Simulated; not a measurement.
Space group Fm-3m (No. 225). a = 4.904 Å, b = 4.904 Å, c = 4.904 Å, α = 90.00°, β = 90.00°, γ = 90.00°
| atom | site | symmetry | x | y | z |
| --- | --- | --- | --- | --- | --- |
| Zr | 4a | m-3m | 0.0000 | 0.0000 | 0.0000 |
| B | 4b | m-3m | 0.5000 | 0.0000 | 0.0000 |

Equation of state of this ZrB structure (not necessarily the ground state), with shape and atoms relaxed at each volume where symmetry leaves them free. It has no gap at any of these volumes. All numbers below come from DFT PBE, scalar-relativistic, plane waves, PAW.

Settings: cutoff 420 eV, Γ-centred mesh 14×14×14 on the computed 2-atom cell, Gaussian smearing of 0.10 eV; no spin polarisation.

```csv
V (Å³/atom),E − E(largest V) (meV/atom),P (GPa)
13.858,5.01,11.16
14.301,-17.24,5.17
14.743,-24.14,0.00
15.185,-17.79,-4.46
15.628,0.00,-8.30
```

Problem. Fit a third-order Birch–Murnaghan equation to E(V).

Solution. V0 = 14.74 Å³/atom, B0 = 160 GPa, B0' = 3.9.

Run times: 5 of the runs behind this (inputs of 2 atoms) needed 1.5 to 6 s of wall time each (median 1.6 s), on 1 to 2 threads of AMD EPYC 7R43 (Zen 3) or Intel Xeon Platinum 8488C (Sapphire Rapids). The hosts were shared with other jobs. The program was a development build.
